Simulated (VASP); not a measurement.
# Settings for GeSe: equation of state

GeSe, Pnma (no. 62), 8 atoms in the cell. RevPBE; PAW potentials Se, Ge_d (PBE set). VASP 6.6.1.

Wanted: equilibrium volume within 0.05 %; bulk modulus within 0.4 %.

What the run is for: equation of state.

Caution: some rows' minima lie outside the volumes run, so their values are extrapolated.

The series start from Plane-wave cutoff (eV): 400; k-point mesh: 2 × 6 × 5; Volumes: 5 from 0.92 to 1.08; Precision mode (PREC): Accurate; Electronic threshold (eV): 1e-6; Aspherical gradient terms in the spheres (LASPH): yes; Start of each volume: each volume from scratch. Each series keeps the choices made before it, and each single choice may use up half of a tolerance. Times cover all steps of a run.

## Plane-wave cutoff (eV)

| Plane-wave cutoff (eV) | Equilibrium volume (Å³/atom) | Bulk modulus (GPa) |
|---|---|---|
| 250 | 24.37 | 53.09 |
| 310 | 24.45 | 49.42 |
| 360 | 24.45 | 49.3 |
| 400 | 24.44 | 49.55 |
| 460 | 24.44 | 49.71 |
| 540 | 24.45 | 49.39 |
| 650 (reference) | 24.44 | 49.47 |

Chosen: 540, the loosest value from which every tighter one stays within half of the tolerance.

## k-point mesh

| k-point mesh | Equilibrium volume (Å³/atom) | Bulk modulus (GPa) |
|---|---|---|
| 1 × 2 × 2 | 25.12 | 46.23 |
| 1 × 3 × 2 | 24.74 | 47.88 |
| 1 × 3 × 3 | 24.85 | 47.87 |
| 2 × 4 × 3 | 24.45 | 49.47 |
| 2 × 5 × 4 | 24.41 | 49.43 |
| 2 × 6 × 5 | 24.45 | 49.39 |
| 3 × 7 × 6 | 24.41 | 49.41 |
| 4 × 9 × 8 (reference) | 24.41 | 49.39 |

Chosen: 3 × 7 × 6.

## Volumes

| Volumes | Equilibrium volume (Å³/atom) | Bulk modulus (GPa) | Time (s) |
|---|---|---|---|
| 5 from 0.88 to 1.12 | 24.41 | 49.48 | 150 |
| 5 from 0.92 to 1.08 | 24.41 | 49.41 | 148 |
| 7 from 0.91 to 1.09 (reference) | 24.41 | 49.46 | 205 |

Chosen: 5 from 0.88 to 1.12.

## Precision mode (PREC)

| Precision mode (PREC) | Equilibrium volume (Å³/atom) | Bulk modulus (GPa) |
|---|---|---|
| SingleN | 24.56 | 40.88 |
| Normal | 24.41 | 49.78 |
| Accurate (reference) | 24.41 | 49.48 |

Chosen: Accurate; the one before it in the list is off by more than half of the tolerance.

## Electronic threshold (eV)

| Electronic threshold (eV) | Equilibrium volume (Å³/atom) | Bulk modulus (GPa) |
|---|---|---|
| 0.001 | 24.41 | 49.5 |
| 0.0001 | 24.41 | 49.48 |
| 1e-5 | 24.41 | 49.48 |
| 1e-6 | 24.41 | 49.48 |
| 1e-7 (reference) | 24.41 | 49.48 |

Chosen: 0.001.

## Aspherical gradient terms in the spheres (LASPH)

| Aspherical gradient terms in the spheres (LASPH) | Equilibrium volume (Å³/atom) | Bulk modulus (GPa) | Time (s) |
|---|---|---|---|
| yes | 24.41 | 49.5 | 109 |
| no | 24.41 | 49.5 | 111 |

Chosen: yes; no other choice that stays within half of the tolerance saves 30 % of the time.

## Start of each volume

| Start of each volume | Equilibrium volume (Å³/atom) | Bulk modulus (GPa) | Time (s) |
|---|---|---|---|
| each volume from scratch | 24.41 | 49.5 | 109 |
| orbitals of the volume before (WAVECAR) | 24.41 | 49.43 | 86 |

Chosen: each volume from scratch.

## All choices together

| Input | Equilibrium volume (Å³/atom) | Bulk modulus (GPa) | Time (s) |
|---|---|---|---|
| the program's defaults (naive) | 24.45 | 49.39 | 15 |
| chosen settings | 24.41 | 49.5 | 109 |
| reference settings throughout | 24.41 | 49.45 | 678 |

The tolerance is met.

## The input

INCAR:
```
SYSTEM = GeSe
ALGO = Normal
EDIFF = 0.001
EFERMI = MIDGAP
ENCUT = 540
GGA = RE
GGA_COMPAT = .FALSE.
ISIF = 2
ISMEAR = 0
KPAR = 8
LASPH = .TRUE.
LCHARG = .FALSE.
LREAL = .FALSE.
LWAVE = .FALSE.
NELM = 120
NSW = 0
PREC = Accurate
SIGMA = 0.03
```

KPOINTS:
```
Automatic mesh
0
Gamma
  3 7 6
  0 0 0
```

POSCAR.step1:
```
GeSe
1.0
   10.3398840515      0.0000000000      0.0000000000
    0.0000000000      3.6606447708      0.0000000000
    0.0000000000      0.0000000000      4.1972837948
Se Ge
4 4
Direct
    0.1480000000      0.2500000000      0.5030000000
    0.6480000000      0.2500000000      0.9970000000
    0.3520000000      0.7500000000      0.0030000000
    0.8520000000      0.7500000000      0.4970000000
    0.8790000000      0.2500000000      0.1060000000
    0.3790000000      0.2500000000      0.3940000000
    0.6210000000      0.7500000000      0.6060000000
    0.1210000000      0.7500000000      0.8940000000
```

POSCAR.step2:
```
GeSe
1.0
   10.5697341130      0.0000000000      0.0000000000
    0.0000000000      3.7420189353      0.0000000000
    0.0000000000      0.0000000000      4.2905871562
Se Ge
4 4
Direct
    0.1480000000      0.2500000000      0.5030000000
    0.6480000000      0.2500000000      0.9970000000
    0.3520000000      0.7500000000      0.0030000000
    0.8520000000      0.7500000000      0.4970000000
    0.8790000000      0.2500000000      0.1060000000
    0.3790000000      0.2500000000      0.3940000000
    0.6210000000      0.7500000000      0.6060000000
    0.1210000000      0.7500000000      0.8940000000
```

POSCAR.step3:
```
GeSe
1.0
   10.7900000000      0.0000000000      0.0000000000
    0.0000000000      3.8200000000      0.0000000000
    0.0000000000      0.0000000000      4.3800000000
Se Ge
4 4
Direct
    0.1480000000      0.2500000000      0.5030000000
    0.6480000000      0.2500000000      0.9970000000
    0.3520000000      0.7500000000      0.0030000000
    0.8520000000      0.7500000000      0.4970000000
    0.8790000000      0.2500000000      0.1060000000
    0.3790000000      0.2500000000      0.3940000000
    0.6210000000      0.7500000000      0.6060000000
    0.1210000000      0.7500000000      0.8940000000
```

POSCAR.step4:
```
GeSe
1.0
   11.0016223539      0.0000000000      0.0000000000
    0.0000000000      3.8949209817      0.0000000000
    0.0000000000      0.0000000000      4.4659041622
Se Ge
4 4
Direct
    0.1480000000      0.2500000000      0.5030000000
    0.6480000000      0.2500000000      0.9970000000
    0.3520000000      0.7500000000      0.0030000000
    0.8520000000      0.7500000000      0.4970000000
    0.8790000000      0.2500000000      0.1060000000
    0.3790000000      0.2500000000      0.3940000000
    0.6210000000      0.7500000000      0.6060000000
    0.1210000000      0.7500000000      0.8940000000
```

POSCAR.step5:
```
GeSe
1.0
   11.2054022718      0.0000000000      0.0000000000
    0.0000000000      3.9670654938      0.0000000000
    0.0000000000      0.0000000000      4.5486248332
Se Ge
4 4
Direct
    0.1480000000      0.2500000000      0.5030000000
    0.6480000000      0.2500000000      0.9970000000
    0.3520000000      0.7500000000      0.0030000000
    0.8520000000      0.7500000000      0.4970000000
    0.8790000000      0.2500000000      0.1060000000
    0.3790000000      0.2500000000      0.3940000000
    0.6210000000      0.7500000000      0.6060000000
    0.1210000000      0.7500000000      0.8940000000
```

Commands (each step's output is kept before the next begins):
```
cat potpaw_PBE.64/Se/POTCAR potpaw_PBE.64/Ge_d/POTCAR > POTCAR
cp POSCAR.step1 POSCAR
mpirun -np 8 vasp_std > vasp.out
cp POSCAR.step2 POSCAR
mpirun -np 8 vasp_std > vasp.out
cp POSCAR.step3 POSCAR
mpirun -np 8 vasp_std > vasp.out
cp POSCAR.step4 POSCAR
mpirun -np 8 vasp_std > vasp.out
cp POSCAR.step5 POSCAR
mpirun -np 8 vasp_std > vasp.out
```

Limits: Every volume keeps the cell's shape and the atoms' fractional positions, so the modulus is that of a clamped cell, stiffer than the relaxed one, above all in layered crystals.

The chosen input took VASP 6.6.1 109 s on 8 cores (Intel Xeon Platinum 8488C (Sapphire Rapids)), a shared host.

## An input that fails: cutoff far too low, on coarse grids (PREC = Low)

The electronic steps end as usual, but the curve of energy over volume can't be fitted.

Changes against the starting input:
```
(all steps)
- PREC = Accurate
- NELM = 120
- ENCUT = 400
+ PREC = Low
+ NELM = 78
+ ENCUT = 190
```
